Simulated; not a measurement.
Mo2C — 97Mo nuclear quadrupole resonance

Cell: an entry of the Crystallography Open Database (COD), ions relaxed with PBE at fixed cell.

Space group Pbcn (No. 60); a = 4.7350, b = 6.0250, c = 5.2100 Å.

| site | Wyckoff | site symmetry | x | y | z |
| --- | --- | --- | --- | --- | --- |
| Mo | 8d | 1 | 0.2455 | 0.1221 | 0.0796 |
| C | 4c | .2. | 0.0000 | 0.3770 | 0.2500 |

One atom of each set is listed.

All values are calculated (DFT, PBE, plane waves and PAW, scalar-relativistic, 420 eV cutoff, Γ-centred 9×7×9 k-points, Fermi–Dirac smearing 0.05 eV), not measured.

97Mo: I = 5/2, Q = 255.0 mb (year-2017 value). Static lattice, zero field.

Problem. The simulated lines lie at 6.96, 10.4 MHz. What are |C_Q|, η and |V_zz| at Mo?

Solution. For I = 5/2 and η = 0 the lines are 3|C_Q|/20 and twice that; η pulls their ratio below 2. Here |C_Q| = 36.3 MHz, η = 0.54 and |V_zz| = 5.89 × 10²¹ V/m². The calculation gives V_zz negative; the lines don't show the sign. The site has 3 C at 2.10–2.12 Å.

The run finds no gap above 0.1 eV (a metal, or nearly one), so the gradients can move by 10 % or more with the k-mesh. Without spin–orbit coupling (the program notes it for Mo) the gradients can shift by some per cent, and by up to a factor of two, as the program warns.

The run behind this (12 atoms in its input) took 35 s of wall time on 4 threads of Intel Xeon 6975P-C (Granite Rapids), with a peak memory of 1.3 GiB. The command was `dft run input.yaml --threads 4 --pin off --max-ram 8192MiB --backend cpu --events-out ev --progress --plain --runs-dir out`. The host was shared, and the program was a development build.
